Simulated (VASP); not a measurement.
Runs of VASP 6.6.1 on SiO2. Symmetry: P3_221, No. 154, trigonal system. The conventional cell has a = 4.917 Å, b = 4.917 Å, c = 5.432 Å, α = 90.00°, β = 90.00°, γ = 120.00°. Around Si (site symmetry 2) lie 4 O at 1.61 to 1.62 Å. O (site symmetry 1) is surrounded by 2 Si at 1.61 to 1.62 Å. The cell comes from a database or a generator and needn't be the stable form of this composition.

```tsv
task	level	potentials or basis	ladder	gap on the mesh (eV)	pressure (GPa)	largest force (eV/Å)
band structure	TB-mBJ	VASP PAW PBE potentials, release 64 (Si, O)	gaps	8.56	-	-
dielectric tensor	LDA	VASP PAW LDA potentials, release 64 (Si, O)	free	5.71	-	-
band structure	PBE	VASP PAW PBE potentials, release 64 (Si, O)	gaps	5.95	5.7	(b)
band structure	LDA	VASP PAW LDA potentials, release 64 (Si, O)	gaps	5.71	-1.3	(a)
band structure	r2SCAN	VASP PAW PBE potentials, release 64 (Si, O)	gaps	6.60	0.3	0.02
```

Alike in all rows: no spin polarisation; cell as given; k mesh 6 × 6 × 6; cutoff (eV) 520; smearing gaussian 0.02 eV.

**Question.** Estimate the missing entries.

**Answer.** (a) 0.03; (b) 0.28.

Caveats: the PAW data sets were made with another functional, which shifts forces and pressure a little (some runs).

A k mesh can miss the band edges.

Time and hardware: 5 timed runs behind this (inputs of 9 atoms) needed 2.2 to 7 min of wall time each (median 3.4 min), on 2 to 4 MPI ranks of Intel Xeon 6975P-C (Granite Rapids) or Intel Xeon Platinum 8259CL (Skylake/Cascade Lake). The hosts were shared, so the times are rough.
